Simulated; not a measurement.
# GeSe under changes of volume

One of the cells (22.567 Å³/atom); the others are scaled copies at fixed shape and fractional positions:

```
CELL_PARAMETERS angstrom
10.79000 0.00000 0.00000
0.00000 3.82000 0.00000
0.00000 0.00000 4.38000
ATOMIC_POSITIONS crystal
Se 0.14800 0.25000 0.50300
Se 0.64800 0.25000 0.99700
Se 0.35200 0.75000 0.00300
Se 0.85200 0.75000 0.49700
Ge 0.87900 0.25000 0.10600
Ge 0.37900 0.25000 0.39400
Ge 0.62100 0.75000 0.60600
Ge 0.12100 0.75000 0.89400
```

| Quantity | Value |
| --- | --- |
| Program | unnamed code |
| Functional | PBE |
| Potentials or basis | built-in PAW large core |
| Cutoff | 420 eV (not typed: the program's choice for these potentials) |
| k mesh | 3 × 7 × 6 |
| Occupations | fermi-dirac, width 0.05 eV |
| Spin | no spin polarisation |

```tsv
volume (Å³/atom)	energy over the lowest point (meV/atom)	pressure (GPa)	gap on the mesh (eV)	largest force (eV/Å)
21.213	57.52	7.9	0.49	0.653
21.664	37.79	6.2	0.54	0.490
22.115	22.67	4.6	0.59	0.351
22.567	11.71	3.2	0.64	0.253
23.018	?	?	?	?
23.469	0.72	0.8	0.72	0.147
23.921	0.00	-0.3	0.76	0.223
```

Task: What does the run at 23.018 Å³/atom give?

Result: Energy over the lowest point 4.51 meV/atom; pressure 1.9 GPa; gap on the mesh 0.68 eV; largest force 0.178 eV/Å.

Worked out: A Birch-Murnaghan fit of order 3 (a polynomial in V^(-2/3)) to the other rows has its minimum at 23.81 Å³/atom with B0 = V·E''(V) = 53 GPa and B' = 4.3 at fixed shape and positions, which overstates the stiffness. It gives 4.52 meV/atom at 23.018 Å³/atom, against the run's 4.51, and -dE/dV = 1.9 GPa, against 1.9. A straight line through the other rows of the gap, of slope 2.24 eV per unit of ln V, gives 0.68 eV, against the run's 0.68.

Energies are extrapolated to zero smearing.

Caveats: odd divisions of the mesh miss points on the zone boundary, where band edges often lie, so the gap on the mesh can be too wide; this set keeps more shells in the core, which shifts pressures and gaps.

A mesh can miss the band edges. Spin-orbit coupling on Ge, Se is left out.

Run times: 7 timed runs behind this (PBE single point; inputs of 8 atoms) took 10 to 15 s of wall time each (median 11 s), on 2 threads of Arm Neoverse V1. Launch command: `dft run input.yaml --threads 2 --pin off --max-ram 5120MiB --backend cpu --events-out ev --progress --plain --runs-dir out`. The hosts were shared with other jobs. The program was a development build.
